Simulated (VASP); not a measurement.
Write the native input for VASP 6.6.1 that does the following.

- Task: single point
- Functional: HSE06
- Potentials or basis: VASP PAW PBE potentials, release 64 (Ta_pv, Se)
- Cutoff: 450 eV
- k mesh: 4 × 4 × 1
- Occupations: gaussian, width 0.05 eV
- Spin: collinear spin, antiferromagnetic start
- Starting moments: [0.5, -0.5, 0.0, 0.0, 0.0, 0.0] μB
- Grid for exact exchange (PRECFOCK): Fast
- Screening parameter: 0.2 1/A
- Further INCAR settings: ALGO = Normal; EDIFF = 1e-06; NBANDS = 36

TaSe2:

```xyz
6
Lattice="3.4300 0.0000 0.0000 -1.7150 2.9705 0.0000 0.0000 0.0000 12.7100" Properties=species:S:1:pos:R:3 pbc="T T T"
Ta    0.0000    0.0000    3.1775
Ta    0.0000    0.0000    9.5325
Se    0.0000    1.9803    1.4998
Se    1.7150    0.9902    7.8548
Se    0.0000    1.9803    4.8552
Se    1.7150    0.9902   11.2102
```

These files were run (other wordings do the same):

POSCAR

```
TaSe2
1.0
    3.4300012400      0.0000000000      0.0000000000
   -1.7150006200      2.9704682100      0.0000000000
    0.0000000000      0.0000000000     12.7100000100
Ta Se
2 4
Direct
    0.0000000000      0.0000000000      0.2500000000
    0.0000000000      0.0000000000      0.7500000000
    0.3333333333      0.6666666667      0.1180000000
    0.6666666667      0.3333333333      0.6180000000
    0.3333333333      0.6666666667      0.3820000000
    0.6666666667      0.3333333333      0.8820000000
```

INCAR.step1

```
ALGO = Normal
EDIFF = 1E-5
ENCUT = 450
GGA = PE
ISIF = 2
ISMEAR = 0
ISPIN = 2
LASPH = True
LCHARG = False
LMAXMIX = 4
LORBIT = 11
LREAL = False
LWAVE = True
MAGMOM = 0.5 -0.5 0 0 0 0
NBANDS = 36
NELM = 80
PREC = Accurate
SIGMA = 0.05
```

INCAR.step2

```
ALGO = Normal
EDIFF = 1E-6
ENCUT = 450
GGA = PE
HFSCREEN = 0.2
ISIF = 2
ISMEAR = 0
ISPIN = 2
ISTART = 1
LASPH = True
LCHARG = False
LHFCALC = True
LMAXMIX = 4
LORBIT = 11
LREAL = False
LWAVE = False
MAGMOM = 0.5 -0.5 0 0 0 0
NBANDS = 36
NELM = 80
PREC = Accurate
PRECFOCK = Fast
SIGMA = 0.05
```

KPOINTS

```
k-points
0
Gamma
  4 4 1
```

Potentials or basis: VASP PAW PBE potentials, release 64 (Ta_pv, Se).

Launch:

```bash
$ cat potpaw_PBE.64/Ta_pv/POTCAR potpaw_PBE.64/Se/POTCAR > POTCAR
$ cp INCAR.step1 INCAR
$ mpirun -np 1 vasp_std > vasp.out
$ cp INCAR.step2 INCAR
$ mpirun -np 1 vasp_std > vasp.out
```

Results of the run:

| Property | Result |
| --- | --- |
| Pressure | 1.5 GPa |
| Largest force | 0.376 eV/Å |
| Band gap on the k mesh | 0.27 eV, indirect (least direct gap 1.46 eV) |
| Net moment | 0.00 μB per cell |
| Site moments | Ta +0.62, -0.62; Se -0.01, +0.01 μB |
| Valence electrons inside the program's atomic spheres | Ta 8.74; Se 3.96 |

Caveat: the k mesh is coarse (spacing up to 0.53 Å⁻¹), so the values aren't converged, least of all with exact exchange; the PAW data sets were made with another functional, which shifts forces and pressure a little; spin-orbit coupling is left out, which moves the levels of the heavy elements; an odd mesh through Γ misses points on the zone boundary, where band edges often lie; this functional lacks dispersion, which binds the layers, so the pressure and a relaxed spacing across them are unreliable.

It took 53 min on 1 thread of Intel(R) Xeon(R) Platinum 8259CL CPU @ 2.50GHz (Skylake/Cascade Lake), with other jobs on the host, peak memory 0.38 GiB.
